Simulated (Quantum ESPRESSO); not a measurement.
# Cu2O (Cuprite) (Pn-3m) in Quantum ESPRESSO: reference runs

Aim: a first look at Cu2O (Cuprite) with PBE, on the cell as given and on a disturbed one.

Program: Quantum ESPRESSO 7.5. These are calculated values, not measurements. Logs are shortened: lines on timing, memory, paths and dates and some standing lists are left out, and cuts for length are marked.

**The experiment to reproduce.**

“Importance of surface oxygen vacancies for ultrafast hot carrier relaxation and transport in Cu2O”, 2021, arxiv:2103.03167 quotes, for a bulk crystal of Cu2O: band gap 2.17 eV (direct).

How close the calculation comes is told below.

### Step 1. The structure

The structure is cubic, space group Pn-3m (No. 224). Conventional cell: a = 4.260 Å, b = 4.260 Å, c = 4.260 Å, α = 90.00°, β = 90.00°, γ = 90.00°. Cu (site symmetry -3m) is surrounded by 2 O at 1.84 Å. O (site symmetry -43m) is surrounded by 4 Cu at 1.84 Å.

### Step 2. Single point, PBE

Input file pw.in:

```
&CONTROL
  calculation = 'scf'
  prefix = 'pwscf'
  outdir = './tmp'
  pseudo_dir = './pseudo'
  tprnfor = .true.
  tstress = .true.
  disk_io = 'nowf'
/
&SYSTEM
  ibrav = 0
  nat = 6
  ntyp = 2
  ecutwfc = 55
  ecutrho = 440
  nbnd = 38
  occupations = 'smearing'
  smearing = 'fd'
  degauss = 0.00367493
/
&ELECTRONS
  conv_thr = 1.2d-09
  electron_maxstep = 120
  mixing_beta = 0.5
/
ATOMIC_SPECIES
Cu    63.5460 Cu.paw.z_11.ld1.psl.v1.0.0-low.upf
O     15.9990 O.pbe-n-kjpaw_psl.0.1.UPF
CELL_PARAMETERS angstrom
   4.2600000000    0.0000000000    0.0000000000
   0.0000000000    4.2600000000    0.0000000000
   0.0000000000    0.0000000000    4.2600000000
ATOMIC_POSITIONS crystal
Cu     0.7500000000    0.2500000000    0.7500000000
Cu     0.7500000000    0.7500000000    0.2500000000
Cu     0.2500000000    0.7500000000    0.7500000000
Cu     0.2500000000    0.2500000000    0.2500000000
O      0.5000000000    0.5000000000    0.5000000000
O      0.0000000000    0.0000000000    0.0000000000
K_POINTS automatic
6 6 6 0 0 0
```

Potentials or basis: SSSP 1.3 efficiency PBE.

Run with:

```bash
> OMP_NUM_THREADS=1 pw.x -in pw.in > pw.out
```

pw.out:

```text
This program is part of the open-source Quantum ESPRESSO suite
     for quantum simulation of materials; please cite
         "P. Giannozzi et al., J. Phys.:Condens. Matter 21 395502 (2009);
         "P. Giannozzi et al., J. Phys.:Condens. Matter 29 465901 (2017);
         "P. Giannozzi et al., J. Chem. Phys. 152 154105 (2020);
     in publications or presentations arising from this work. More details at

     file Cu.paw.z_11.ld1.psl.v1.0.0-low.upf: wavefunction(s)  4S 3D renormalized
     file O.pbe-n-kjpaw_psl.0.1.UPF: wavefunction(s)  2P renormalized
     Message from routine setup:
     using ibrav=0 with symmetry is DISCOURAGED, use correct ibrav instead

     G-vector sticks info
     --------------------
     sticks:   dense  smooth     PW     G-vecs:    dense   smooth      PW
     Sum        2253    1129    341                81217    28671    4697

     Using Slab Decomposition

     bravais-lattice index     =            0
     lattice parameter (alat)  =       8.0502  a.u.
     unit-cell volume          =     521.7055 (a.u.)^3
     number of atoms/cell      =            6
     number of atomic types    =            2
     number of electrons       =        56.00
     number of Kohn-Sham states=           38
     kinetic-energy cutoff     =      55.0000  Ry
     charge density cutoff     =     440.0000  Ry
     scf convergence threshold =      1.2E-09
     mixing beta               =       0.5000
     number of iterations used =            8  plain     mixing
     Exchange-correlation= SLA  PW   PBX  PBC
                           (   1   4   3   4   0   0   0)

     celldm(1)=   8.050233  celldm(2)=   0.000000  celldm(3)=   0.000000
     celldm(4)=   0.000000  celldm(5)=   0.000000  celldm(6)=   0.000000

     crystal axes: (cart. coord. in units of alat)
               a(1) = (   1.000000   0.000000   0.000000 )
               a(2) = (   0.000000   1.000000   0.000000 )
               a(3) = (   0.000000   0.000000   1.000000 )

     reciprocal axes: (cart. coord. in units 2 pi/alat)
               b(1) = (  1.000000  0.000000  0.000000 )
               b(2) = (  0.000000  1.000000  0.000000 )
               b(3) = (  0.000000  0.000000  1.000000 )

     PseudoPot. # 1 for Cu read from file:
     Cu.paw.z_11.ld1.psl.v1.0.0-low.upf
     Pseudo is Projector augmented-wave + core cor, Zval = 11.0
     Generated using &quot;atomic&quot; code by A. Dal Corso  v.6.3MaX
     Shape of augmentation charge: PSQ
     Using radial grid of 1199 points,  6 beta functions with:
                l(1) =   0
                l(2) =   0
                l(3) =   1
                l(4) =   1
                l(5) =   2
                l(6) =   2
     Q(r) pseudized with 0 coefficients

     PseudoPot. # 2 for O  read from file:
     O.pbe-n-kjpaw_psl.0.1.UPF
     Pseudo is Projector augmented-wave + core cor, Zval =  6.0
     Generated using "atomic" code by A. Dal Corso  v.5.0.99 svn rev. 10869
     Shape of augmentation charge: BESSEL
     Using radial grid of 1095 points,  4 beta functions with:
                l(1) =   0
                l(2) =   0
                l(3) =   1
                l(4) =   1
     Q(r) pseudized with 0 coefficients

     atomic species   valence    mass     pseudopotential
     Cu               11.00    63.54600     Cu( 1.00)
     O                 6.00    15.99900     O ( 1.00)

     48 Sym. Ops., with inversion, found (24 have fractional translation)

   Cartesian axes

     site n.     atom                  positions (alat units)
         1        Cu     tau(   1) = (   0.7500000   0.2500000   0.7500000  )
         2        Cu     tau(   2) = (   0.7500000   0.7500000   0.2500000  )
         3        Cu     tau(   3) = (   0.2500000   0.7500000   0.7500000  )
         4        Cu     tau(   4) = (   0.2500000   0.2500000   0.2500000  )
         5        O      tau(   5) = (   0.5000000   0.5000000   0.5000000  )
         6        O      tau(   6) = (   0.0000000   0.0000000   0.0000000  )

     number of k points=    20  Fermi-Dirac smearing, width (Ry)=  0.0037
                       cart. coord. in units 2pi/alat
        k(    1) = (   0.0000000   0.0000000   0.0000000), wk =   0.0092593
        k(    2) = (   0.0000000   0.0000000   0.1666667), wk =   0.0555556
        k(    3) = (   0.0000000   0.0000000   0.3333333), wk =   0.0555556
        k(    4) = (   0.0000000   0.0000000  -0.5000000), wk =   0.0277778
        k(    5) = (   0.0000000   0.1666667   0.1666667), wk =   0.1111111
        k(    6) = (   0.0000000   0.1666667   0.3333333), wk =   0.2222222
[... 12 lines left out ...]
        k(   19) = (   0.3333333  -0.5000000  -0.5000000), wk =   0.0555556
        k(   20) = (  -0.5000000  -0.5000000  -0.5000000), wk =   0.0092593

     Dense  grid:    81217 G-vectors     FFT dimensions: (  54,  54,  54)

     Smooth grid:    28671 G-vectors     FFT dimensions: (  40,  40,  40)

     Initial potential from superposition of free atoms

     starting charge      55.9991, renormalised to      56.0000
     Starting wfcs are   44 randomized atomic wfcs

     Self-consistent Calculation

     iteration #  1     ecut=    55.00 Ry     beta= 0.50
     Davidson diagonalization with overlap
     ethr =  1.00E-02,  avg # of iterations =  3.2

     total energy              =    -935.28134959 Ry
     estimated scf accuracy    <       0.72444866 Ry

     iteration #  2     ecut=    55.00 Ry     beta= 0.50
     Davidson diagonalization with overlap
     ethr =  1.29E-03,  avg # of iterations =  2.5
[... 50 lines left out ...]
     total energy              =    -935.60440124 Ry
     estimated scf accuracy    <          3.4E-09 Ry

     iteration # 10     ecut=    55.00 Ry     beta= 0.50
     Davidson diagonalization with overlap
     ethr =  6.02E-12,  avg # of iterations =  2.8

     End of self-consistent calculation

          k = 0.0000 0.0000 0.0000 (  3695 PWs)   bands (ev):

   -11.7118 -10.9744   1.2076   1.2076   1.2076   3.6030   3.6526   3.6526
     3.6526   5.4779   5.4779   5.6075   5.6075   5.6075   6.4914   6.4914
     6.6055   6.6055   6.6055   6.7485   6.7485   6.7485   6.9458   6.9458
     6.9458   8.5049   8.5049   8.5049   9.0414   9.7123   9.7123  16.4157
    16.4157  16.4157  17.7932  17.7932  17.7932  19.0382

          k = 0.0000 0.0000 0.1667 (  3611 PWs)   bands (ev):
[... 57 lines left out ...]
   -11.3233 -11.3233   1.1910   1.1910   2.2352   2.2352   2.8283   2.8283
     5.3490   5.3490   5.8077   5.8077   6.1704   6.1704   6.1854   6.1854
     6.3846   6.3846   6.6118   6.6118   6.6382   6.6382   6.9960   6.9960
     7.2576   7.2576   7.9064   7.9064  10.5997  10.5997  12.3433  12.3433
    15.4523  15.4523  16.2552  16.2552  20.2893  20.2893

          k = 0.0000-0.5000-0.5000 (  3556 PWs)   bands (ev):

   -11.3177 -11.3177   1.0836   1.0836   2.2587   2.2587   2.9084   2.9084
     5.4976   5.4976   5.7333   5.7333   6.2032   6.2032   6.2421   6.2421
     6.3114   6.3114   6.5858   6.5858   6.5978   6.5978   7.0300   7.0300
     7.2923   7.2923   7.8494   7.8494  10.4062  10.4062  12.3410  12.3410
    15.2868  15.2868  16.8224  16.8224  19.3560  19.3560

          k = 0.1667 0.1667 0.1667 (  3620 PWs)   bands (ev):

   -11.5793 -11.0955   1.2768   1.2768   1.7786   2.3792   3.2267   3.2267
     4.3277   5.6135   5.6135   5.9285   5.9285   5.9524   6.4446   6.4446
     6.4732   6.4732   6.6667   6.7428   6.7428   6.8186   6.8291   6.8344
     6.8344   7.7305   7.7305   8.2874   9.7156  11.1462  11.1462  14.2702
    15.1512  15.1512  17.0852  17.0852  18.6931  20.2335
[... 27 lines left out ...]
   -11.4203 -11.2143   1.1818   1.2760   1.7916   2.5585   2.7968   2.8333
     5.2509   5.3895   5.6125   5.9991   6.1340   6.1733   6.2395   6.2628
     6.3138   6.4120   6.5890   6.6412   6.7010   6.7446   6.8844   6.9922
     7.2602   7.3789   7.8148   7.9179  10.4712  11.2768  11.9308  12.4834
    13.9362  14.2162  18.0015  18.1708  18.9259  19.1709

          k = 0.1667-0.5000-0.5000 (  3580 PWs)   bands (ev):

   -11.4307 -11.1924   1.1355   1.1355   1.8389   2.5571   2.8727   2.8727
     5.4214   5.4214   5.4473   5.9999   6.1530   6.1984   6.1984   6.3388
     6.3755   6.3755   6.5533   6.5991   6.6890   6.7343   6.9461   6.9461
     7.4097   7.4097   7.7369   7.8918  10.1054  11.3754  12.1103  12.1103
    14.1465  14.1465  18.1088  18.2945  18.7108  18.7108

          k = 0.3333 0.3333 0.3333 (  3590 PWs)   bands (ev):

   -11.4725 -11.1491   1.3408   1.3408   1.4057   2.6932   2.8003   2.8003
     5.1028   5.4743   5.4743   6.0732   6.0732   6.2183   6.2183   6.3198
     6.3643   6.4857   6.4857   6.7730   6.7811   6.7811   6.8389   6.8389
     7.2870   7.7346   7.7346   7.7610  10.8478  11.5343  11.5343  12.5885
    13.3943  13.3943  17.6935  18.1470  19.9132  19.9132

          k = 0.3333 0.3333-0.5000 (  3598 PWs)   bands (ev):

   -11.4843 -11.1260   1.2213   1.3684   1.4297   2.7037   2.7806   2.8141
     5.2354   5.3390   5.4364   6.0470   6.0602   6.1916   6.2281   6.3087
     6.4302   6.4639   6.5789   6.7441   6.7764   6.8011   6.8237   6.8527
     7.5077   7.5799   7.6631   7.9222  10.8279  11.2234  11.5926  12.6363
    13.1719  13.6054  17.1884  17.4810  20.3938  20.9490

          k = 0.3333-0.5000-0.5000 (  3588 PWs)   bands (ev):

   -11.5063 -11.0917   1.2456   1.2456   1.4571   2.7160   2.8019   2.8019
     5.3035   5.3103   5.3103   6.0228   6.0267   6.2130   6.2130   6.2511
     6.5254   6.5254   6.5544   6.7125   6.8081   6.8081   6.8346   6.8490
     7.5825   7.7189   7.7189   7.9215  10.5472  11.3829  11.3829  12.5939
    13.4899  13.4899  16.4882  16.8589  21.5788  21.5788

          k =-0.5000-0.5000-0.5000 (  3544 PWs)   bands (ev):

   -11.5326 -11.0527   1.3043   1.3043   1.3043   2.7663   2.7663   2.7663
     5.2659   5.2659   5.2659   5.9803   5.9803   6.2134   6.2134   6.2134
     6.5605   6.5605   6.5605   6.7605   6.7605   6.7605   6.8921   6.8921
     7.5239   7.9351   7.9351   7.9351  10.9318  10.9318  10.9318  13.3745
    13.3745  13.3745  15.5828  16.1717  22.3912  22.3913

     the Fermi energy is     8.8215 ev

!    total energy              =    -935.60440125 Ry
     total all-electron energy =    -13540.817250 Ry
     estimated scf accuracy    <          1.4E-10 Ry
     smearing contrib. (-TS)   =      -0.00000611 Ry
     internal energy E=F+TS    =    -935.60439514 Ry

     The total energy is F=E-TS. E is the sum of the following terms:
     one-electron contribution =    -196.75040938 Ry
     hartree contribution      =     167.33723971 Ry
     xc contribution           =    -193.33398432 Ry
     ewald contribution        =    -334.50075930 Ry
     one-center paw contrib.   =    -378.35648185 Ry

     convergence has been achieved in  10 iterations

     Forces acting on atoms (cartesian axes, Ry/au):

     atom    1 type  1   force =    -0.00000000    0.00000000   -0.00000000
     atom    2 type  1   force =     0.00000000    0.00000000    0.00000000
     atom    3 type  1   force =     0.00000000   -0.00000000   -0.00000000
     atom    4 type  1   force =     0.00000000    0.00000000   -0.00000000
     atom    5 type  2   force =     0.00000000    0.00000000    0.00000000
     atom    6 type  2   force =     0.00000000    0.00000000    0.00000000

     Total force =     0.000000     Total SCF correction =     0.000000

     Computing stress (Cartesian axis) and pressure

          total   stress  (Ry/bohr**3)                   (kbar)     P=       30.41
   0.00020671   0.00000000   0.00000000           30.41        0.00        0.00
   0.00000000   0.00020671   0.00000000            0.00       30.41        0.00
   0.00000000   0.00000000   0.00020671            0.00        0.00       30.41

=------------------------------------------------------------------------------=
   JOB DONE.
=------------------------------------------------------------------------------=
```

Wall time 67 s (1 thread of Arm Neoverse V1, shared host); peak memory 0.36 GiB.

What came out:

* Free energy: -12729.5464 eV
* Pressure: 3.0 GPa
* Band gap on the k mesh: 0.54 eV, direct

### Step 3. Single point, PBE (atoms moved at random, drawn with an rms of 0.05 Å)

pw.in, as its differences from that of step 2:

```diff
@@ -33,8 +33,8 @@
 ATOMIC_POSITIONS crystal
-Cu     0.7500000000    0.2500000000    0.7500000000
-Cu     0.7500000000    0.7500000000    0.2500000000
-Cu     0.2500000000    0.7500000000    0.7500000000
-Cu     0.2500000000    0.2500000000    0.2500000000
-O      0.5000000000    0.5000000000    0.5000000000
-O      0.0000000000    0.0000000000    0.0000000000
+Cu     0.7491580000    0.2384410000    0.7410630000
+Cu     0.7498950000    0.7458540000    0.2366540000
+Cu     0.2443850000    0.7545340000    0.7557550000
+Cu     0.2552720000    0.2548420000    0.2486050000
+O      0.4967570000    0.5080160000    0.5046540000
+O     -0.0012740000    0.0025180000   -0.0003220000
 K_POINTS automatic
```

Potentials or basis: SSSP 1.3 efficiency PBE.

Run with:

```bash
> OMP_NUM_THREADS=1 pw.x -in pw.in > pw.out
```

It took 6 min on 1 thread of Arm Neoverse V1, shared host; peak memory 0.55 GiB.

It converged, with:

```yaml
Free_energy: -12729.5127 eV
Pressure: 3.1 GPa
Largest_force: 0.585 eV/Å
Band_gap_on_the_k_mesh: 0.53 eV, direct
```

Forces in eV/Å, atoms in the order of the input:
```
Cu  -0.278  0.404 -0.171
Cu  -0.322 -0.213  0.439
Cu   0.317 -0.256 -0.281
Cu  -0.161 -0.064 -0.047
O    0.299 -0.154 -0.158
O    0.145  0.282  0.219
```

Stress tensor (GPa, compression positive):
```
 3.11 -0.67 -0.76
-0.67  3.09  0.28
-0.76  0.28  3.08
```

Levels at points of the mesh, in eV from the valence-band top:
```
              k point  band 26  band 27  band 28  band 29  band 30  band 31
   (0.00, 0.00, 0.00)    -0.01    -0.01     0.00     0.53     1.22     1.23
  (0.00, 0.00, -0.50)    -1.15    -0.41    -0.38     2.22     2.28     4.15
 (0.00, -0.50, -0.50)    -1.16    -0.68    -0.59     1.87     1.94     3.81
(-0.50, -0.50, -0.50)    -0.59    -0.57    -0.57     2.37     2.47     2.50
  (-0.50, 0.00, 0.00)    -1.16    -0.41    -0.38     2.22     2.27     4.20
  (0.00, -0.50, 0.00)    -1.14    -0.42    -0.37     2.21     2.28     4.18
  (-0.50, 0.00, 0.50)    -1.16    -0.67    -0.61     1.88     1.92     3.82
  (-0.50, 0.50, 0.00)    -1.17    -0.66    -0.62     1.85     1.95     3.82
```

A k mesh can miss the band edges.

### Step 4. How close it comes

Step 2. A measured gap of Cu2O is 2.17 eV (direct; quoted in “Importance of surface oxygen vacancies for ultrafast hot carrier relaxation and transport in Cu2O”, 2021, arxiv:2103.03167); the calculated 0.54 eV misses it by -1.63 eV. So large a miss can be the level of theory's own, or it may mean another phase, state or a wrong row. The value is that of PBE on a finite k mesh, which can miss the band edges, without temperature or zero-point motion. Semilocal functionals fall short of measured gaps as a rule.
